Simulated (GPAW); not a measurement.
Crystal: Fe3Ge.

```
Ge Fe
1.0
     3.66050    0.00000    0.00000
     0.00000    3.66050    0.00000
     0.00000    0.00000    3.66050
Ge Fe
1 3
Direct
  0.00000 0.00000 0.00000
  0.50000 0.00000 0.50000
  0.50000 0.50000 0.00000
  0.00000 0.50000 0.50000
```

The cell comes from a database or a generator and needn't be the stable form of this composition.

* Program: GPAW 26.7.0
* Task: relaxation of cell and atoms
* Functional: PBEsol
* Dispersion: D3
* Potentials or basis: PAW data sets generated in the run's folder for this functional
* Cutoff: 600 eV
* Basis: pw
* k mesh: 7 × 7 × 7
* Occupations: fermi-dirac, width 0.05 eV
* Spin: collinear spin, ferromagnetic start
* Starting moments: [0.0, 3.0, 3.0, 3.0] μB

At the start: pressure -14.2 GPa; volume 12.26 Å³/atom.

Where does the relaxation end?

Over 4 steps the energy falls by 43.4 meV/atom and the volume is 11.35 Å³/atom (-7.4 %); space group Pm-3m (No. 221, to 0.05 Å); moment 6.17 μB per cell.

Step by step:
```csv
step,energy change (eV),largest force (eV/Å),pressure (GPa),volume (Å³)
1,0.0000,0.0000,-14.21,49.05
2,-0.0472,0.0000,-12.46,48.48
3,-0.1702,0.0000,2.12,44.93
4,-0.1738,0.0000,-0.15,45.40
```

Final structure:
```yaml
crystal:
  lattice:
    - [3.56736, 0.00000, 0.00000]
    - [0.00000, 3.56736, 0.00000]
    - [0.00000, 0.00000, 3.56736]
  atoms:
    - { symbol: Ge, position: [0.00000, 0.00000, 0.00000] }
    - { symbol: Fe, position: [0.50000, 0.00000, 0.50000] }
    - { symbol: Fe, position: [0.50000, 0.50000, 0.00000] }
    - { symbol: Fe, position: [0.00000, 0.50000, 0.50000] }
```

Caveat: each step starts from the last one's moments, so a moment once lost doesn't come back; the real-space grid changes only in steps as the cell moves; pairwise dispersion overbinds metals, which lowers pressure and volume.

Cost: the PBEsol+D3 cell relaxation behind this (4 atoms in its input) took 2.3 min of wall time on one thread of AMD EPYC 7R43 (Zen 3). The host was shared, so the time is rough.
